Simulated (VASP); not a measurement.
Here is a VASP 6.6.1 calculation.

File INCAR:

```
SYSTEM = MgSe
ALGO = Normal
EDIFF = 1E-6
ENCUT = 520
GGA = PE
ISIF = 2
ISMEAR = -1
LASPH = .True.
LCHARG = .False.
LREAL = .False.
LWAVE = .False.
NBANDS = 11
NELM = 100
PREC = Accurate
SIGMA = 0.02
```

The input KPOINTS:

```
k-points
0
Gamma
  8 8 8
  0 0 0
```

The input POSCAR:

```
MgSe
1.0
    0.0000000000      2.8777926410      2.8777926410
    2.8777926410      0.0000000000      2.8777926410
    2.8777926410      2.8777926410      0.0000000000
Mg Se
1 1
Direct
    0.0000000000      0.0000000000      0.0000000000
    0.2500000000      0.2500000000      0.2500000000
```

Potentials or basis: VASP PAW PBE potentials, release 64 (Mg, Se).

Launch:

```sh
$ cat potpaw_PBE.64/Mg/POTCAR potpaw_PBE.64/Se/POTCAR > POTCAR
$ mpirun -np 1 vasp_std > vasp.out
```

Task: Estimate the pressure.

Result: 7.1 GPa.

Task: What does it give for the band gap on the k mesh?

Result: 3.08 eV, direct.

A k mesh can miss the band edges.

Cost: the PBE single point behind this (2 atoms in its input) needed 14 s on one MPI rank of Intel Xeon Platinum 8488C (Sapphire Rapids). The host was shared with other jobs, which can slow a run.
